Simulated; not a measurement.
Sensitivity of the gradients in RbLiSO4 to the input

This input was run with an electronic-structure code:

```yaml
crystal:
  lattice:
    - [5.288, 0.0, 0.0]
    - [0.0, 8.731, 0.0]
    - [-5.2736979053, 0.0, 9.1049887672]
  atoms:
    - { symbol: Rb, position: [0.4961236703, 0.5058693744, 0.2269029983] }
    - { symbol: Rb, position: [0.5038763297, 0.0058693744, 0.2730970017] }
    - { symbol: Rb, position: [0.5038763297, 0.4941306256, 0.7730970017] }
    - { symbol: Rb, position: [0.4961236703, 0.9941306256, 0.7269029983] }
    - { symbol: Li, position: [0.169624418, 0.3196124936, 0.4096998039] }
    - { symbol: Li, position: [0.830375582, 0.8196124936, 0.0903001961] }
    - { symbol: Li, position: [0.830375582, 0.6803875064, 0.5903001961] }
    - { symbol: Li, position: [0.169624418, 0.1803875064, 0.9096998039] }
    - { symbol: S, position: [0.8320505239, 0.2085056496, 0.0753695092] }
    - { symbol: S, position: [0.1679494761, 0.7085056496, 0.4246304908] }
    - { symbol: S, position: [0.1679494761, 0.7914943504, 0.9246304908] }
    - { symbol: S, position: [0.8320505239, 0.2914943504, 0.5753695092] }
    - { symbol: O, position: [0.8718423641, 0.2511130084, 0.9486088457] }
    - { symbol: O, position: [0.1281576359, 0.7511130084, 0.5513911543] }
    - { symbol: O, position: [0.1281576359, 0.7488869916, 0.0513911543] }
    - { symbol: O, position: [0.8718423641, 0.2488869916, 0.4486088457] }
    - { symbol: O, position: [0.5457004325, 0.2709375842, 0.0487773308] }
    - { symbol: O, position: [0.4542995675, 0.7709375842, 0.4512226692] }
    - { symbol: O, position: [0.4542995675, 0.7290624158, 0.9512226692] }
    - { symbol: O, position: [0.5457004325, 0.2290624158, 0.5487773308] }
    - { symbol: O, position: [0.8336407883, 0.0389830676, 0.0895105562] }
    - { symbol: O, position: [0.1663592117, 0.5389830676, 0.4104894438] }
    - { symbol: O, position: [0.1663592117, 0.9610169324, 0.9104894438] }
    - { symbol: O, position: [0.8336407883, 0.4610169324, 0.5895105562] }
    - { symbol: O, position: [0.076747615, 0.2749216916, 0.2127766361] }
    - { symbol: O, position: [0.923252385, 0.7749216916, 0.2872233639] }
    - { symbol: O, position: [0.923252385, 0.7250783084, 0.7872233639] }
    - { symbol: O, position: [0.076747615, 0.2250783084, 0.7127766361] }
kpoints:
  mp_grid: { grid: [1, 1, 1] }
scf:
  occupations: { method: fermi_dirac, width: 0.02 }
  initial_density: { chi_scale: 0.1 }
hamiltonian:
  xc: pbe
  pseudopotentials: { kind: paw }
output:
  forces: true
  stress: true
  populations: true
  efg:
    quadrupole_moments_barn: { Rb: 0.1335, Li: -0.0401, S: -0.0694, O: -0.02558 }
    contact_densities: true
```

```sh
dft run input.yaml --threads 1 --pin off --max-ram 3072MiB --backend cpu --events-out ev --progress --plain --runs-dir out
```

It converged. Of its output the block on the nuclei alone is shown, without the SCF iterations, energies, forces and stress (one atom of each set):

```
--- PAW observables at the nuclei: V_zz in 10²¹ V/m², potentials from the cell's mean, atoms counted from 1 ---
  atom   1  Rb V_zz =    +2.984939   η = 0.7311   by run symmetry: allowed   C_q = +9.6354 MHz
            electrostatic potential = -5304.401879 V   contact ρ = 361968.495118 e/Å³
  atom   5  Li V_zz =    -0.056783   η = 0.8961   by run symmetry: allowed   C_q = +0.0551 MHz
            electrostatic potential = -167.978893 V   contact ρ = 94.549378 e/Å³
  atom   9  S  V_zz =    +0.484957   η = 0.9947   by run symmetry: allowed   C_q = -0.8138 MHz
            electrostatic potential = -1623.743839 V   contact ρ = 19754.679728 e/Å³
  atom  13  O  V_zz =   +13.654936   η = 0.0651   by run symmetry: allowed   C_q = -8.4459 MHz
            electrostatic potential = -619.323544 V   contact ρ = 2157.274972 e/Å³
  atom  17  O  V_zz =   +12.875518   η = 0.0494   by run symmetry: allowed   C_q = -7.9638 MHz
            electrostatic potential = -619.210640 V   contact ρ = 2157.224805 e/Å³
  atom  21  O  V_zz =   +13.476229   η = 0.0355   by run symmetry: allowed   C_q = -8.3353 MHz
            electrostatic potential = -619.248476 V   contact ρ = 2157.268600 e/Å³
  atom  25  O  V_zz =   +13.418627   η = 0.0395   by run symmetry: allowed   C_q = -8.2997 MHz
            electrostatic potential = -619.258132 V   contact ρ = 2157.382188 e/Å³
```

**Question.** Can these gradients be trusted, and how do they compare with a run on standard settings?

**Answer.** Not as converged values. Against the standard input the change is `kpoints.mp_grid.grid`: [4, 2, 2] → [1, 1, 1]; `scf.initial_density.chi_scale`: not typed → 0.1. A site carries the number of its first atom; V_zz in 10²¹ V/m².

```tsv
site	V_zz standard	η standard	V_zz here	η here
Rb	-2.48	0.79	2.98	0.73
Li	0.055	0.29	-0.057	0.90
S	0.21	0.18	0.48	0.99
O13	13.60	0.01	13.65	0.07
O17	13.53	0.02	12.88	0.05
O21	13.46	0.01	13.48	0.04
O25	13.57	0.04	13.42	0.04
```

The largest change of V_zz along a kept axis is on O17, from 13.53 to 12.88. In per cent, |V_zz| changes by -5 to 0 on O (all sites that start above 0.5, bar those whose gradient vanishes or changes sign or whose main axis turns by over 40°). On Rb, S, Li the largest principal value lies along another axis in the second run, so the two V_zz can't be compared directly. At these positions, which the reference run relaxed to, the changed run has forces up to 0.4 eV/Å, so its atoms aren't at their own equilibrium. In the changed run the k-mesh is coarser than the standard one, so its values aren't converged ones.

On the reference run: Without spin–orbit coupling (the program notes it for Rb) the gradients can shift by some per cent, and by up to a factor of two, as the program warns. With these PAW files V_zz is typically within 2 to 3 % of all-electron values, but misses above 10 % occur on Li.

Of two timed runs behind this (inputs of 28 atoms), the shorter took 3.4 s of wall time and the longer 57 s, on one thread of AMD EPYC 9R45 (Zen 5). The hosts were shared with other jobs. The program was a development build.
